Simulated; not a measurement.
# Relaxation of PtPb

The calculation used DFT PBEsol, scalar-relativistic, plane waves, PAW. (420 eV cutoff, 12×12×6 k-mesh, Gaussian smearing of 0.10 eV, no spin polarisation)

What was changed: relaxed at 15 GPa.

Spin–orbit coupling is left out, which can shift energies with elements as heavy as these.

Other phases may be more stable at this pressure.

Command:

```bash
dft run input.yaml --threads 1 --pin off --max-ram 2560MiB --backend cpu --events-out ev --progress --plain --runs-dir out
```

Input:

```yaml
crystal:
  lattice:
    - [3.4729069759, 0.0, 0.0]
    - [-1.736453488, 3.0076256661, 0.0]
    - [0.0, 0.0, 7.3306204461]
  atoms:
    - { symbol: Pt, position: [0.3333333333, 0.6666666667, 0.25] }
    - { symbol: Pt, position: [0.6666666667, 0.3333333333, 0.75] }
    - { symbol: Pb, position: [0.0, 0.0, 0.0] }
    - { symbol: Pb, position: [0.0, 0.0, 0.5] }
basis:
  ecutwfc: 420
kpoints:
  mp_grid: { grid: [12, 12, 6] }
hamiltonian:
  xc: pbesol
scf:
  occupations: { method: gaussian, width: 0.1 }
output:
  forces: true
  stress: true
  eigenvalues: true
relax:
  adjacent_minimum: "off"
  f_tol: 0.008
  max_steps: 50
  cell: { stress_tol: 0.08, p_target: 15.0 }
```

F is the free energy. Steps run on the plane waves of an earlier cell, but the last one, and at times one on the way, on a freshly chosen basis, so a repeated geometry can differ a little in energy. The relaxation lowers the enthalpy F + PV at the target pressure, so F itself can rise.

At step 2 F + PV rises: a step can overshoot before the optimiser corrects it.

Steps:

```tsv
step	F − F(1) (eV)	largest force component (eV/Å)	V (Å³/atom)	P (GPa)
1	0.0000	0.000	19.142	18.03
2	-0.3181	0.000	20.062	8.88
3	-0.1123	0.000	19.376	14.98
4	-0.1181	0.000	19.331	14.09
5	-0.0435	0.000	19.055	14.31
6	0.0692	0.000	18.680	15.25
7	0.1678	0.000	18.399	16.12
8	0.0930	0.000	18.599	15.15
9	0.0995	0.000	18.575	14.51
10	0.1081	0.000	18.550	15.01
11	0.1100	0.000	18.545	15.00
12	0.1008	0.000	18.545	15.28
13	0.1018	0.000	18.539	15.08
14	0.1028	0.000	18.536	15.00
15	0.1028	0.000	18.536	15.00
```

Relaxed structure:

```
CELL_PARAMETERS angstrom
3.16281 0.00000 0.00000
-1.58140 2.73907 0.00000
0.00000 0.00000 8.55832
ATOMIC_POSITIONS crystal
Pt 0.33333 0.66667 0.25000
Pt 0.66667 0.33333 0.75000
Pb 0.00000 0.00000 0.00000
Pb 0.00000 0.00000 0.50000
```

The structure is hexagonal, space group P6_3/mmc (No. 194). Conventional cell: a = 3.163 Å, b = 3.163 Å, c = 8.558 Å, α = 90.00°, β = 90.00°, γ = 120.00°. Around Pt (site symmetry -6m2) lie 6 Pb at 2.81 Å and 6 Pt at 3.16 Å. Around Pb (site symmetry -3m) lie 6 Pt at 2.81 Å and 6 Pb at 3.16 Å.

The run converged. It took 2.6 min on 1 thread of Arm Neoverse V2, with other jobs on the host, peak memory 0.46 GiB.